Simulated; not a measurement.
# Convergence of HfPt

```
Hf Pt
1.0
     3.23000    0.00000    0.00000
     0.00000    3.23000    0.00000
     0.00000    0.00000    3.23000
Hf Pt
1 1
Direct
  0.00000 0.00000 0.00000
  0.50000 0.50000 0.50000
```

Atom numbers follow the list: Hf1, Pt2.

The geometry is COD entry 1522741, unchecked; take it as a test cell.

No spin–orbit coupling, which matters for the heavy atoms here.

Theory: DFT, PBE, all-electron LAPW, scalar-relativistic.

Sampling and basis: a Γ-centred 11×11×11 k mesh, Fermi–Dirac smearing of 0.03 eV, basis error target 1 meV/atom, no spin polarisation. One setting is then changed at a time.

```tsv
k mesh	free energy less the base's (meV/atom)	P (GPa)	cutoff chosen (eV)
11×11×11 (base)	0.0	21.16	275
3×3×3	175	17.85	275
6×6×6	18.2	20.04	275
8×8×8	-3.5	21.43	275
15×15×15	-3.2	20.88	275
```

Run times: 5 timed runs behind this (inputs of 2 atoms) needed 4.3 to 71 s of wall time each (median 21 s), on one thread of Intel Xeon 6975P-C (Granite Rapids), where recorded. Some hosts were shared, so the times are rough. The program was a development build.
